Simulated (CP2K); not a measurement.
**LaS under changes of volume**

One of the cells (25.077 Å³/atom); the others are scaled copies at fixed shape and fractional positions:

```
CELL_PARAMETERS angstrom
4.13940 0.00000 0.00000
2.06970 3.58483 0.00000
2.06970 1.19494 3.37981
ATOMIC_POSITIONS crystal
La 0.00000 0.00000 0.00000
S 0.50000 0.50000 0.50000
```

| Property | Result |
| --- | --- |
| Program | CP2K 2026.2 |
| Functional | PBEsol |
| Potentials or basis | GTH_POTENTIALS La GTH-PBE-q11; POTENTIAL_UZH S GTH-PBE-q6; TZVP-MOLOPT-SR-GTH, TZVP-MOLOPT-PBE-GTH basis |
| Density cutoff | 6123 eV |
| k mesh | 8 × 8 × 8 |
| Occupations | fermi-dirac, width 0.05 eV |
| Spin | no spin polarisation |

| volume (Å³/atom) | energy over the lowest point (meV/atom) | pressure (GPa) |
| --- | --- | --- |
| 23.572 | 18.14 | 5.1 |
| 24.074 | 5.73 | 2.9 |
| 24.575 | 0.00 | 0.8 |
| 25.077 | ? | ? |
| 25.578 | 5.81 | -2.6 |
| 26.080 | 16.18 | -4.0 |
| 26.581 | 30.81 | -5.3 |

What does the run at 25.077 Å³/atom give?

Energy over the lowest point 0.22 meV/atom; pressure -1.0 GPa.

Worked out: A Birch-Murnaghan fit of order 3 (a polynomial in V^(-2/3)) to the other rows has its minimum at 24.80 Å³/atom with B0 = V·E''(V) = 90 GPa and B' = 4.5. It gives 0.24 meV/atom at 25.077 Å³/atom, against the run's 0.22, and -dE/dV = -1.0 GPa, against -1.0.

Energies are extrapolated to zero smearing.

Caveats: the potentials were made for another functional, which shifts forces and pressure; the basis of atomic orbitals isn't converged, which shifts pressures, moduli and gaps.

Timing: 7 timed runs behind this (PBEsol single point; inputs of 2 atoms) needed 38 to 58 s of wall time each (median 47 s), on 2 threads of Arm Neoverse V1. Launch command: `OMP_NUM_THREADS=2 cp2k.psmp -i las_eos.inp -o las_eos.out`. The hosts were shared with other jobs, which can slow a run.
